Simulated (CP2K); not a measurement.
CoO:

```
Co O
1.0
     3.01440    0.00000    0.00000
     1.50720    2.61054    0.00000
     1.50720    0.87018    2.46124
Co O
1 1
Cartesian
  0.0000 0.0000 0.0000
  3.0144 1.7404 1.2306
```

Base run:

| Item | Value |
| --- | --- |
| Program | CP2K 2026.2 |
| Functional | PBEsol |
| Potentials or basis | POTENTIAL_UZH Co GTH-PBE-q17, O GTH-PBE-q6; TZVP-MOLOPT-PBE-GTH basis |
| Density cutoff | 17007 eV |
| k mesh | 11 × 11 × 11 |
| Occupations | fermi-dirac, width 0.05 eV |
| Spin | collinear spin, ferromagnetic start |
| Starting moments | [2.0, 0.0] μB |

Its results: pressure -9.1 GPa; site moments Co +2.72; O +0.28 μB.

Task: After a change of settings the same cell gave: pressure -15.9 GPa; site moments Co +2.67; O +0.33 μB. Which change was it?
A. functional from PBEsol to LDA
B. functional from PBEsol to PBE
C. functional from PBEsol to rev-vdW-DF2

Result: A.

LDA binds more tightly than PBEsol, so the same cell stands under less pressure.

Caveats: the potentials were made for another functional, which shifts forces and pressure; the basis of atomic orbitals isn't converged, which shifts pressures, moduli and gaps; a cell with one magnetic atom can't hold antiferromagnetic order, which such compounds often take.

Cost: 4 timed runs behind this (inputs of 2 atoms) took 2.3 to 3.6 min of wall time each, on one thread of Arm Neoverse V2. Launch command: `OMP_NUM_THREADS=1 cp2k.psmp -i coo_charges.inp -o coo_charges.out`. The hosts were shared, so the times are rough.
